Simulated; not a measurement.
Free-standing chains of the atoms of NbC, named by their start (strip: triangular double chain, ladder: square double chain); atoms and period are relaxed, and energies count from relaxed bulk NbC (Fm-3m, 11.28 Å³/atom, gap on the mesh 0.00 eV).

These are results of DFT PBE, scalar-relativistic, plane waves, PAW, not measurements.

Cutoff 420 eV, Gaussian smearing of 0.05 eV, energies at zero smearing, symmetry of each start kept, collinear spin where a moment is listed.

| start | atoms | k mesh | excess energy (eV per host atom) | period (Å) | highest filled level or Fermi level under vacuum (eV) | size of the moment (μB per cell) |
| --- | --- | --- | --- | --- | --- | --- |
| linear chain | 2 | 1×1×16 | 3.924 | 3.870 | 3.92 | 1.39 |
| dimerised chain | 2 | 1×1×16 | 3.922 | 3.889 | 3.84 | 1.38 |
| zigzag chain | 2 | 1×1×18 | 3.264 | 3.185 | - | 1.33 |
| ladder chain | 4 | 1×1×16 | 2.215 | 4.236 | - | 0.00 |
| strip chain* | 2 | 1×1×30 | 3.267 | 3.183 | - | 1.33 |

Zero in every row: gap on the mesh (eV).

* ends far from its start.

Each run keeps its start's symmetry and one magnetic start, so lower states can exist. Rows stand on unlike meshes and boxes, so starts that end alike can differ by a few hundredths of an eV per atom.

Cost: 5 runs of about 25 core-minutes in all, on Arm Neoverse V1 (shared hosts).